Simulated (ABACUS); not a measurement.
The system is Zn.

```
Zn
1.0
     2.67000    0.00000    0.00000
    -1.33500    2.31229    0.00000
     0.00000    0.00000    4.96600
Zn
2
Direct
  0.66667 0.33333 0.75000
  0.33333 0.66667 0.25000
```

| Property | Result |
| --- | --- |
| Program | ABACUS 3.10.1 |
| Task | single point |
| Functional | PBE |
| Potentials or basis | PseudoDojo NC SR 0.4.1 PBE standard |
| Cutoff | 1143 eV |
| Density cutoff | 4572 eV |
| Basis | plane waves |
| k mesh | 11 × 11 × 6 |
| Occupations | fermi-dirac, width 0.05 eV |
| Spin | no spin polarisation |

On this cell: largest force under 0.003 eV/Å; band gap on the k mesh none (metal or under the smearing width).

The same run follows on a disturbed copy (atoms moved at random, drawn with an rms of 0.05 Å):

```
Zn
1.0
     2.67000    0.00000    0.00000
    -1.33500    2.31229    0.00000
     0.00000    0.00000    4.96600
Zn
2
Direct
  0.66542 0.31974 0.74893
  0.32257 0.68013 0.25107
```

Task: What does the disturbed cell give?

Result: The energy (extrapolated to zero smearing) moves by +1.0 meV/atom; largest force 0.053 eV/Å; band gap on the k mesh none (metal or under the smearing width).

Forces on the atoms (eV/Å):
```
Zn  -0.027  0.032  0.032
Zn   0.027 -0.032 -0.032
```

Time and hardware: of two timed runs behind this (PBE single point; inputs of 2 atoms), the shorter needed 32 s of wall time and the longer 97 s, on 4 MPI ranks of Intel Xeon Platinum 8375C (Ice Lake). Launch command: `OMP_NUM_THREADS=1 mpirun -np 4 abacus > log`. The hosts were shared, so the times are rough.
